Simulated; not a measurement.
## Mg-25 NMR of the central transition in CaMgAsO4F

Cell: a computed structure from the Materials Project (it need not be an observed phase), atoms as given.

Space group Cc (No. 9); a = 6.7995, b = 9.0547, c = 7.2067 Å, β = 113.51°.

```csv
site,Wyckoff,site symmetry,x,y,z
Ca,4a,1,0.4972,0.3326,0.2424
Mg,4a,1,0.4962,0.9992,0.0005
As,4a,1,0.4971,0.3210,0.7494
O7,4a,1,0.8171,0.0609,0.0781
O8,4a,1,0.6113,0.2142,0.6203
O9,4a,1,0.3832,0.2140,0.8792
O10,4a,1,0.1747,0.9394,0.9228
F,4a,1,0.4948,0.9177,0.7495
```

One atom of each set is listed; the run and its k-mesh use a cell of 16 atoms with edges of 5.66, 5.66, 7.21 Å.

All values are calculated (DFT, PBE, plane waves and PAW, scalar-relativistic, 420 eV cutoff, Γ-centred 5×5×4 k-points, Fermi–Dirac smearing 0.02 eV), not measured.

Mg-25 has I = 5/2 and Q = 199.4 mb (Pyykkö 2018); at 16.4 T its Larmor frequency is ν₀ = 42.8 MHz. Only the quadrupole interaction is simulated: positions count from each site's isotropic chemical shift, and shift anisotropy, dipolar and J coupling are left out.

Q: Simulate the second-order pattern (static powder, Gaussian broadening 0.8 kHz) of site Mg (2 F at 1.95 Å, 4 O at 2.10–2.15 Å).

A: The calculation gives C_Q = -4.83 MHz and η = 0.60, so ν_Q = 0.725 MHz and the centre of gravity lies at -85.7 ppm (-3.67 kHz).

```tsv
offset (kHz)	height
-19.18	0
-18.42	0
-17.65	11
-16.89	33
-16.13	37
-15.37	38
-14.60	40
-13.84	41
-13.08	42
-12.32	44
-11.55	45
-10.79	47
-10.03	50
-9.27	52
-8.50	55
-7.74	58
-6.98	63
-6.22	69
-5.45	78
-4.69	97
-3.93	95
-3.17	81
-2.40	75
-1.64	72
-0.88	72
-0.12	72
0.65	71
1.41	64
2.17	70
2.93	93
3.70	100
4.46	55
5.22	43
5.99	39
6.75	37
7.51	34
8.27	30
9.04	10
9.80	0
10.56	0
```

The largest force is 0.3 eV/Å, so the atoms aren't at the calculated equilibrium and relaxing them would move these values.

Cost: the run behind this (16 atoms in its input) took 70 s on one thread of Arm Neoverse V2. Launch command: `dft run input.yaml --threads 1 --pin off --max-ram 2560MiB --backend cpu --events-out ev --progress --plain --runs-dir out`. The host was shared, so the time is rough. The program was a development build.
